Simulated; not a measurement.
TiMo: the effect of functional

Crystal: TiMo.

```
CELL_PARAMETERS angstrom
1.60413 -2.37606 0.00000
1.60413 2.37606 0.00000
0.00000 0.00000 4.27887
ATOMIC_POSITIONS crystal
Mo 0.00000 0.00000 0.00000
Ti 0.50000 0.50000 0.50000
```

The cell comes from a database or a generator and needn't be the stable form of this composition.

The cell isn't the ideal one: volume scaled by 1.02.

Alike in all runs:

```yaml
Program: an electronic-structure code
Task: single point
Potentials_or_basis: built-in PAW
k_mesh: 10 × 10 × 6
Occupations: fermi-dirac, width 0.05 eV
Spin: no spin polarisation
```

| functional | cutoff | pressure (GPa) |
| --- | --- | --- |
| LDA | 420 eV (not typed: the program's choice for these potentials) | ? |
| PBEsol | 420 eV (not typed: the program's choice for these potentials) | -9.7 |
| r2SCAN | 500 eV (not typed: the program's choice for these potentials) | -5.3 |

What does the run with functional LDA give?

Pressure -14.4 GPa.

Caveats: the PAW data sets come from PBE, with cores solved anew for the run's functional, which leaves a small shift of forces and pressure.

Wall times with 2 atoms in the input: PBEsol single point, 2.7 s; LDA single point, 4 s; r2SCAN single point, 7.7 s. They ran on one thread of Intel Xeon at 2.3 GHz. The times give a sense of scale, and aren't a controlled comparison. The hosts were shared, so the times are rough. The program was a development build.
